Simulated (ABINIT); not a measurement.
Crystal: LiB.

```
B Li
1.0
     4.00970    0.00000    0.00000
    -2.00485    3.47251    0.00000
     0.00000    0.00000    3.09538
B Li
2 2
Direct
  0.00000 0.00000 0.75000
  0.00000 0.00000 0.25000
  0.66667 0.33333 0.75000
  0.33333 0.66667 0.25000
```

The cell comes from a database or a generator and needn't be the stable form of this composition.

* Program: ABINIT 10.8.3 (patched build)
* Task: single point
* Functional: PBE
* Potentials or basis: JTH PAW PBE v2.0
* Cutoff: 408 eV
* k mesh: 8 × 8 × 9
* Occupations: fermi-dirac, width 0.05 eV
* Spin: no spin polarisation

On this cell: pressure 1.1 GPa; largest force under 0.003 eV/Å; band gap on the k mesh none (metal or under the smearing width).

The same run follows on a disturbed copy (atoms moved at random, drawn with an rms of 0.05 Å):

```xyz
4
Lattice="4.0097 0.0000 0.0000 -2.0049 3.4725 0.0000 0.0000 0.0000 3.0954" Properties=species:S:1:pos:R:3 pbc="T T T"
B     0.0005    0.0296    2.3384
B    -0.0040   -0.0413    0.7559
Li    1.9571    1.1635    2.3219
Li    0.0066    2.2976    0.7653
```

What does the disturbed cell give?

The energy (extrapolated to zero smearing) moves by +9.5 meV/atom; pressure 1.3 GPa; largest force 1.419 eV/Å; band gap on the k mesh none (metal or under the smearing width).

Forces in eV/Å, atoms in the order of the input:
```
B   -0.150 -0.288 -1.382
B    0.050  0.280  1.382
Li   0.181  0.056  0.022
Li  -0.081 -0.048 -0.023
```

Stress tensor (GPa, compression positive):
```
 1.08  0.09 -0.03
 0.09 -1.01 -0.33
-0.03 -0.33  3.83
```

Caveats: the atomic spheres overlap.

Run times: of two timed runs behind this (PBE single point; inputs of 4 atoms), the shorter took 16 s of wall time and the longer 74 s, on one thread of Arm Neoverse V1. Launch command: `abinit run.abi > log 2>&1`. The hosts were shared, so the times are rough.
